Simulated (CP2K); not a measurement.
# MgBr2 (P-3m1) in CP2K: notebook

The runs below take MgBr2 through band structure, with PBEsol, LDA, r2SCAN, TB-mBJ.

Program: CP2K 2026.2. These are calculated values, not measurements. Logs are shortened: lines on timing, memory, paths and dates and some standing lists are left out, and cuts for length are marked.

### Step 1. The structure

It takes space group P-3m1 (No. 164, trigonal). The conventional cell has a = 3.810 Å, b = 3.810 Å, c = 6.260 Å, α = 90.00°, β = 90.00°, γ = 120.00°. Br (site symmetry 3m) is surrounded by 3 Mg at 2.70 Å. Mg (site symmetry -3m) is surrounded by 6 Br at 2.70 Å.

### Step 2. Band structure, PBEsol

mgbr2_bands.inp reads:

```
&GLOBAL
  PROJECT mgbr2_bands
  RUN_TYPE ENERGY_FORCE
  PRINT_LEVEL LOW
&END GLOBAL
&FORCE_EVAL
  METHOD QS
  STRESS_TENSOR ANALYTICAL
  &DFT
    BASIS_SET_FILE_NAME BASIS_MOLOPT_UZH
    POTENTIAL_FILE_NAME POTENTIAL_UZH
    &MGRID
      CUTOFF 1400
      REL_CUTOFF 60
      NGRIDS 4
    &END MGRID
    &QS
      METHOD GPW
      EPS_DEFAULT 1.0E-9
    &END QS
    &KPOINTS
      SCHEME MONKHORST-PACK 8 8 5
      GAMMA_CENTERED T
      SYMMETRY T
      SYMMETRY_BACKEND SPGLIB
    &END KPOINTS
    &SCF
      SCF_GUESS ATOMIC
      EPS_SCF 1.0E-6
      MAX_SCF 100
      ADDED_MOS 12
      CHOLESKY OFF
      EPS_EIGVAL 1.0E-7
      &DIAGONALIZATION ON
        ALGORITHM STANDARD
      &END DIAGONALIZATION
      &MIXING ON
        METHOD BROYDEN_MIXING
        ALPHA 0.4
        BETA 1.5
        NBUFFER 8
      &END MIXING
      &SMEAR ON
        METHOD FERMI_DIRAC
        ELECTRONIC_TEMPERATURE [K] 580.226
      &END SMEAR
    &END SCF
    &XC
      &XC_FUNCTIONAL
        &GGA_X_PBE_SOL
        &END GGA_X_PBE_SOL
        &GGA_C_PBE_SOL
        &END GGA_C_PBE_SOL
      &END XC_FUNCTIONAL
    &END XC
    &PRINT
      &KPOINTS ON
      &END KPOINTS
      &MULLIKEN ON
      &END MULLIKEN
      &MO ON
        ENERGIES T
        OCCUPATION_NUMBERS T
        &EACH
          QS_SCF 0
        &END EACH
        ADD_LAST NUMERIC
      &END MO
      &BAND_STRUCTURE
        FILE_NAME bands.bs
        ADDED_MOS 2
        &KPOINT_SET
          UNITS B_VECTOR
          NPOINTS 10
          SPECIAL_POINT GAMMA 0.00000000 0.00000000 0.00000000
          SPECIAL_POINT M 0.50000000 0.00000000 0.00000000
          SPECIAL_POINT K 0.33333333 0.33333333 0.00000000
          SPECIAL_POINT GAMMA 0.00000000 0.00000000 0.00000000
          SPECIAL_POINT A 0.00000000 0.00000000 0.50000000
          SPECIAL_POINT L 0.50000000 0.00000000 0.50000000
          SPECIAL_POINT H 0.33333333 0.33333333 0.50000000
          SPECIAL_POINT A 0.00000000 0.00000000 0.50000000
        &END KPOINT_SET
        &KPOINT_SET
          UNITS B_VECTOR
          NPOINTS 10
          SPECIAL_POINT L 0.50000000 0.00000000 0.50000000
          SPECIAL_POINT M 0.50000000 0.00000000 0.00000000
        &END KPOINT_SET
        &KPOINT_SET
          UNITS B_VECTOR
          NPOINTS 10
          SPECIAL_POINT K 0.33333333 0.33333333 0.00000000
          SPECIAL_POINT H 0.33333333 0.33333333 0.50000000
        &END KPOINT_SET
      &END BAND_STRUCTURE
    &END PRINT
  &END DFT
  &SUBSYS
    &CELL
      A 3.8100000000 0.0000000000 0.0000000000
      B -1.9050000000 3.2995567884 0.0000000000
      C 0.0000000000 0.0000000000 6.2600000000
      PERIODIC XYZ
    &END CELL
    &COORD
      SCALED
      Br  0.6666666667 0.3333333333 0.7500000000
      Br  0.3333333333 0.6666666667 0.2500000000
      Mg  0.0000000000 0.0000000000 0.0000000000
    &END COORD
    &KIND Br
      BASIS_SET TZVP-MOLOPT-PBE-GTH-q7
      POTENTIAL GTH-PBE-q7
    &END KIND
    &KIND Mg
      BASIS_SET TZVP-MOLOPT-PBE-GTH-q10
      POTENTIAL GTH-PBE-q10
    &END KIND
    &PRINT
      &ATOMIC_COORDINATES ON
      &END ATOMIC_COORDINATES
      &CELL ON
      &END CELL
    &END PRINT
  &END SUBSYS
  &PRINT
    &FORCES ON
    &END FORCES
    &STRESS_TENSOR ON
    &END STRESS_TENSOR
  &END PRINT
&END FORCE_EVAL
```

Potentials or basis: POTENTIAL_UZH Br GTH-PBE-q7, Mg GTH-PBE-q10; TZVP-MOLOPT-PBE-GTH basis.

On the command line:

```console
OMP_NUM_THREADS=1 cp2k.psmp -i mgbr2_bands.inp -o mgbr2_bands.out
```

mgbr2_bands.out:

```text

 CP2K| version string:                                       CP2K version 2026.2
 CP2K| Input file name                                           mgbr2_bands.inp

 GLOBAL| Force Environment number                                              1
 GLOBAL| Basis set file name                                    BASIS_MOLOPT_UZH
 GLOBAL| Potential file name                                       POTENTIAL_UZH
 GLOBAL| MM Potential file name                                     MM_POTENTIAL
 GLOBAL| Coordinate file name                                      __STD_INPUT__
 GLOBAL| Method name                                                        CP2K
 GLOBAL| Project name                                                mgbr2_bands
 GLOBAL| Run type                                                   ENERGY_FORCE
 GLOBAL| FFT library                                                       FFTW3
[... 8 lines left out ...]
 GLOBAL| CPU model name                                                  UNKNOWN

 CELL| Volume [angstrom^3]:                                            78.696409
 CELL| Vector a [angstrom]:       3.810     0.000     0.000   |a| =     3.810000
 CELL| Vector b [angstrom]:      -1.905     3.300     0.000   |b| =     3.810000
 CELL| Vector c [angstrom]:       0.000     0.000     6.260   |c| =     6.260000
 CELL| Angle (b,c), alpha [degree]:                                    90.000000
 CELL| Angle (a,c), beta  [degree]:                                    90.000000
 CELL| Angle (a,b), gamma [degree]:                                   120.000000
 CELL| Numerically orthorhombic:                                              NO
 CELL| Periodicity                                                           XYZ

 CELL_REF| Volume [angstrom^3]:                                        78.696409
 CELL_REF| Vector a [angstrom     3.810     0.000     0.000   |a| =     3.810000
 CELL_REF| Vector b [angstrom    -1.905     3.300     0.000   |b| =     3.810000
 CELL_REF| Vector c [angstrom     0.000     0.000     6.260   |c| =     6.260000
 CELL_REF| Angle (b,c), alpha [degree]:                                90.000000
 CELL_REF| Angle (a,c), beta  [degree]:                                90.000000
 CELL_REF| Angle (a,b), gamma [degree]:                               120.000000
 CELL_REF| Numerically orthorhombic:                                          NO
 CELL_REF| Periodicity                                                       XYZ
[... 10 lines left out ...]

  Total number of            - Atomic kinds:                                   2
                             - Atoms:                                          3
                             - Shell sets:                                     3
                             - Shells:                                        20
                             - Primitive Cartesian functions:                 15
                             - Cartesian basis functions:                     46
                             - Spherical basis functions:                     44

  Maximum angular momentum of- Orbital basis functions:                        2
                             - Local part of the GTH pseudopotential:          2
[... 137 lines left out ...]
  Electronic entropic energy:                                  -0.00000000000000
  Fermi energy:                                                 0.10906244080257

  Total energy:                                               -90.08710075455230
  Total energy (extrapolated to T->0):                        -90.08710075455230

 MO| EIGENVALUES AND OCCUPATION NUMBERS FOR K POINT 1
 MO|
 MO|  Index      Eigenvalue [a.u.]        Eigenvalue [eV]             Occupation
 MO|      1              -2.678436             -72.883957               2.000000
 MO|      2              -1.457126             -39.650428               2.000000
 MO|      3              -1.457095             -39.649583               2.000000
 MO|      4              -1.456563             -39.635105               2.000000
 MO|      5              -0.420815             -11.450955               2.000000
 MO|      6              -0.419353             -11.411164               2.000000
[... 416 lines left out ...]
 MO|     23               0.749463              20.393915               0.000000
 MO|     24               0.761419              20.719264               0.000000
 MO| Sum:                                                              24.000000
 MO| E(Fermi):            0.109062 a.u.          2.967740 eV
 MO| Band gap:            0.236103 a.u.          6.424678 eV

 [... the levels of further k-points ...]

 !-----------------------------------------------------------------------------!
                     Mulliken Population Analysis

 #  Atom  Element  Kind  Atomic population                           Net charge
       1     Br       1          7.383014                             -0.383014
       2     Br       1          7.383015                             -0.383015
       3     Mg       2          9.233970                              0.766030
 # Total charge                             24.000000                 -0.000000

 !-----------------------------------------------------------------------------!

 KPOINTS| Band Structure Calculation
 KPOINTS| Number of k-point sets                                               3
 KPOINTS| Number of added MOs/bands                                            2
 KPOINTS| Number of k-points in set    1                                      71
 KPOINTS| In units of b-vector [2pi/Bohr]
 KPOINTS| Special point     1       GAMMA     0.000000     0.000000     0.000000
 KPOINTS| Special point     2           M     0.500000     0.000000     0.000000
 KPOINTS| Special point     3           K     0.333333     0.333333     0.000000
 KPOINTS| Special point     4       GAMMA     0.000000     0.000000     0.000000
 KPOINTS| Special point     5           A     0.000000     0.000000     0.500000
 KPOINTS| Special point     6           L     0.500000     0.000000     0.500000
 KPOINTS| Special point     7           H     0.333333     0.333333     0.500000
 KPOINTS| Special point     8           A     0.000000     0.000000     0.500000
 KPOINTS| Number of k-points in set    2                                      11
 KPOINTS| In units of b-vector [2pi/Bohr]
 KPOINTS| Special point     1           L     0.500000     0.000000     0.500000
 KPOINTS| Special point     2           M     0.500000     0.000000     0.000000
 KPOINTS| Number of k-points in set    3                                      11
 KPOINTS| In units of b-vector [2pi/Bohr]
 KPOINTS| Special point     1           K     0.333333     0.333333     0.000000
 KPOINTS| Special point     2           H     0.333333     0.333333     0.500000

 ENERGY| Total FORCE_EVAL ( QS ) energy [hartree]            -90.087100771628229

 FORCES| Atomic forces [hartree/bohr]
 FORCES|   Atom     x               y               z               |f|
 FORCES|      1 -1.62421010E-07  7.07607790E-08  1.75123502E-03   1.75123503E-03
 FORCES|      2  1.61946659E-07 -6.41175237E-08 -1.75124233E-03   1.75124234E-03
 FORCES|      3  4.93711101E-07  4.22326882E-07  2.84000172E-07   7.09060467E-07
 FORCES| Sum     4.93236751E-07  4.28970138E-07  2.76688887E-07
 FORCES| Total atomic force                                       7.09827170E-07

 STRESS| Analytical stress tensor [bar]
 STRESS|                        x                   y                   z
 STRESS|      x        7.84380080294E+03  -1.12034880993E+01   5.04983246516E-01
 STRESS|      y       -1.12034880993E+01   7.83082907453E+03  -3.87698069652E-01
 STRESS|      z        5.04983246516E-01  -3.87698069652E-01  -7.60948200204E+03
 STRESS| 1/3 Trace                                             2.68838262514E+03
 STRESS| Determinant                                          -4.67399787155E+11

 STRESS| Eigenvectors and eigenvalues of the analytical stress tensor [bar]
 STRESS|                        1                   2                   3
 STRESS| Eigenvalues  -7.60948202826E+03   7.82436949288E+03   7.85026041080E+03
 STRESS|      x          -0.000032659869      0.499492301643      0.866318324597
 STRESS|      y           0.000025085775      0.866318325196     -0.499492301042
 STRESS|      z           0.999999999152     -0.000005418913      0.000040823995
```

Wall time 34 s (1 thread of Arm Neoverse V2, shared host); peak memory 0.9 GiB.

What came out:

```
Free energy             : -2451.3947 eV
Pressure                : 0.3 GPa
Largest force           : 0.090 eV/Å
Band gap on the k mesh  : 3.94 eV, direct
Band gap along the path : 3.94 eV, direct
Mulliken charges        : Br -0.38; Mg +0.77 e
```

Forces in eV/Å, atoms in the order of the input:
```
Br   0.000  0.000  0.090
Br   0.000  0.000 -0.090
Mg   0.000  0.000  0.000
```

Stress tensor (GPa, compression positive):
```
 0.78  0.00  0.00
 0.00  0.78  0.00
 0.00  0.00 -0.76
```

Levels at the corners of the path, in eV from the valence-band top:
```tsv
point	band 9	band 10	band 11	band 12	band 13	band 14	band 15	band 16
Γ	-0.39	-0.07	-0.07	0.00	3.94	6.30	9.23	9.23
M	-1.89	-1.32	-0.88	-0.40	5.41	6.82	9.28	9.73
K	-2.35	-1.84	-1.24	-1.24	5.66	8.93	8.93	10.26
Γ	-0.39	-0.07	-0.07	0.00	3.94	6.30	9.23	9.23
A	-0.28	-0.28	-0.19	-0.19	5.39	6.04	8.98	8.98
L	-1.12	-1.10	-0.77	-0.66	4.99	6.92	8.73	9.87
H	-2.80	-2.22	-0.52	-0.52	6.33	7.76	7.76	10.01
A	-0.28	-0.28	-0.19	-0.19	5.39	6.04	8.98	8.98
L	-1.12	-1.10	-0.77	-0.66	4.99	6.92	8.73	9.87
M	-1.89	-1.32	-0.88	-0.40	5.41	6.82	9.28	9.73
K	-2.35	-1.84	-1.24	-1.24	5.66	8.93	8.93	10.26
H	-2.80	-2.22	-0.52	-0.52	6.33	7.76	7.76	10.01
```

Caveat: Mulliken charges move with the basis; the potentials were made for another functional, which shifts forces and pressure; the cell's inner coordinates are idealised or old, which leaves forces on the atoms; this functional lacks dispersion, which binds the layers, so the pressure and a relaxed spacing across them are unreliable; the basis of atomic orbitals isn't converged, which shifts pressures, moduli and gaps.

(Part 1 of 2 ends here.)
